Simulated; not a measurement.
CrN:

```
Cr N
1.0
     2.67179    0.00000    0.00000
    -1.33589    2.31383    0.00000
     0.00000    0.00000    2.57894
Cr N
1 1
Direct
  0.66667 0.33333 0.50000
  0.33333 0.66667 0.00000
```

The cell comes from a database or a generator and needn't be the stable form of this composition.

Base run:

* Program: an electronic-structure code
* Functional: PBEsol
* Potentials or basis: built-in PAW
* Cutoff: 420 eV (not typed: the program's choice for these potentials)
* k mesh: 10 × 10 × 9
* Occupations: fermi-dirac, width 0.05 eV
* Spin: collinear spin, ferromagnetic start
* Starting moments: [3.0, 0.0] μB
* Fixed moment: 3 μB

Its results: pressure 52.3 GPa; site moments Cr +2.40; N -0.02 μB.

The run is repeated on the same cell with these changes: fixed moment from 3 μB to 1.5 μB; moments at the start from [3.0, 0.0] to [1.5, 0.0]. What comes out?

Pressure 9.8 GPa; site moments Cr +1.30; N -0.06 μB.

Caveats: the total moment is fixed, so each spin has its own Fermi level; a cell with one magnetic atom can't hold antiferromagnetic order, which such compounds often take; the PAW data sets come from PBE, with cores solved anew for the run's functional, which leaves a small shift of forces and pressure; the thresholds are loose for stress; the pressure on the cell as given is tens of GPa (some runs).

Timing: of two timed runs behind this (PBEsol single point; inputs of 2 atoms), the shorter took 1.8 s of wall time and the longer 2.2 s, on 2 threads of Intel Xeon Platinum 8375C (Ice Lake). Launch command: `dft run input.yaml --threads 2 --pin off --max-ram 5632MiB --backend cpu --events-out ev --progress --plain --runs-dir out`. The hosts were shared with other jobs. The program was a development build.
